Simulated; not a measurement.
The system is LaTe.

```xyz
2
Lattice="0.0000 3.2180 3.2180 3.2180 0.0000 3.2180 3.2180 3.2180 0.0000" Properties=species:S:1:pos:R:3 pbc="T T T"
La    0.0000    0.0000    0.0000
Te    3.2180    3.2180    3.2180
```

```yaml
Program: an electronic-structure code
Task: relaxation of cell and atoms
Functional: r2SCAN
Potentials_or_basis: built-in PAW
Cutoff: "500 eV (not typed: the program's choice for these potentials)"
k_mesh: 7 × 7 × 7
Occupations: fermi-dirac, width 0.05 eV
Spin: no spin polarisation
Hubbard_terms: La f U = 3 eV
```

At the start: volume 33.32 Å³/atom.

Question: Where does the relaxation end?

Answer: It ends after 5 steps and the volume is 34.51 Å³/atom (+3.6 %); space group Fm-3m (No. 225, to 0.05 Å).

Step by step:
```csv
step,energy change (eV),largest force (eV/Å),volume (Å³)
1,0.0000,0.0000,66.65
2,-0.0048,0.0000,71.07
3,-0.0152,0.0000,69.15
4,-0.0153,0.0000,69.02
5,-0.0157,0.0000,69.02
```

Final structure:
```
La Te
1.0
     0.00000    3.25580    3.25580
     3.25580    0.00000    3.25580
     3.25580    3.25580    0.00000
La Te
1 1
Direct
  0.00000 0.00000 0.00000
  0.50000 0.50000 0.50000
```

Caveat: the magnetic or orbital state may not be the lowest; the plane-wave basis is chosen anew once the cell has moved, so the energies of steps on either side of that aren't comparable; U without spin polarisation on a metal has little footing; the PAW data sets come from PBE, with cores solved anew for the run's functional, which leaves a small shift of forces and pressure; the U is typed as a test and isn't derived for this compound.

The r2SCAN+U cell relaxation behind this (2 atoms in its input) took 12 s (wall time) on 2 threads of Intel Xeon Platinum 8559C (Emerald Rapids), with a peak memory of 0.73 GiB. Launch command: `dft run input.yaml --threads 2 --pin off --max-ram 5632MiB --backend cpu --events-out ev --progress --plain --runs-dir out`. The host was shared, and the program was a development build.
